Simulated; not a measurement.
SiOs: convergence with ecutfock ratio

SiOs:

```
Os Si
1.0
     2.93779    0.00000    0.00000
     0.00000    2.93779    0.00000
     0.00000    0.00000    2.93779
Os Si
1 1
Direct
  0.00000 0.00000 0.00000
  0.50000 0.50000 0.50000
```

The cell comes from a database or a generator and needn't be the stable form of this composition.

```yaml
Program: an electronic-structure code
Task: convergence study
Functional: HSE06
Potentials_or_basis: PseudoDojo standard (PBE files)
Cutoff: 1007 eV
Density_cutoff: 4027 eV
k_mesh: 5 × 5 × 5
Occupations: fermi-dirac, width 0.05 eV
Spin: no spin polarisation
```

These are the settings of the first run; the series varies ecutfock ratio, with any setting tied to it.

Hardware: 2 threads of Arm Neoverse V1, with other jobs on the host.

| ecutfock ratio | energy less the tightest run, at zero smearing (meV/atom) | SCF cycles | CPU time (s) | peak memory (GiB) |
| --- | --- | --- | --- | --- |
| 1 | -0.01 | 21 | 16 | 0.62 |
| 2 | 0.00 | 21 | 23 | 0.68 |
| 3 | 0.00 | 21 | 25 | 0.75 |
| 4 | 0.00 | 21 | 25 | 0.77 |

Against the tightest run, the energy stays within 1 meV/atom from 1 on. The tightest run that finished is the yardstick and may itself not be fully converged.

Caveat, for the tightest run too: the k mesh is coarse (spacing up to 0.43 Å⁻¹), so the values aren't converged, least of all with exact exchange. The run has no spin-orbit coupling, so splittings on Os are missing.
